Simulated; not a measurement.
## ²⁷Al fingerprints of the forms of AlH3

Level of theory: DFT, r2SCAN, plane waves and PAW, scalar-relativistic, 500 eV cutoff. Q(²⁷Al) = 146.6 mb, I = 5/2. The cells come from the COD and the Materials Project (computed, not necessarily observed phases), with the atoms as given or relaxed (PBE, cell held). Spin–orbit coupling is left out.

Problem. Rank the structures by their largest ²⁷Al |C_Q|, smallest first.
A. Cmcm, 24 atoms in the cell run; Al sites: (1) 6 H at 1.71–1.72 Å. (2) 6 H at 1.71–1.72 Å.
B. Fd-3m, 16 atoms in the cell run; Al site: 6 H at 1.71 Å
C. Pnnm, 24 atoms in the cell run; Al sites: (1) 6 H at 1.72–1.74 Å. (2) 6 H at 1.68–1.76 Å.

Solution. B (0.372 MHz), A (0.680 MHz), C (3.48 MHz).

Time and hardware: 3 timed runs behind this (inputs of 16 to 24 atoms) took 15 to 49 s of wall time each, on one thread of Arm Neoverse V1 or Intel Xeon 6975P-C (Granite Rapids). The hosts were shared, and the program was a development build.
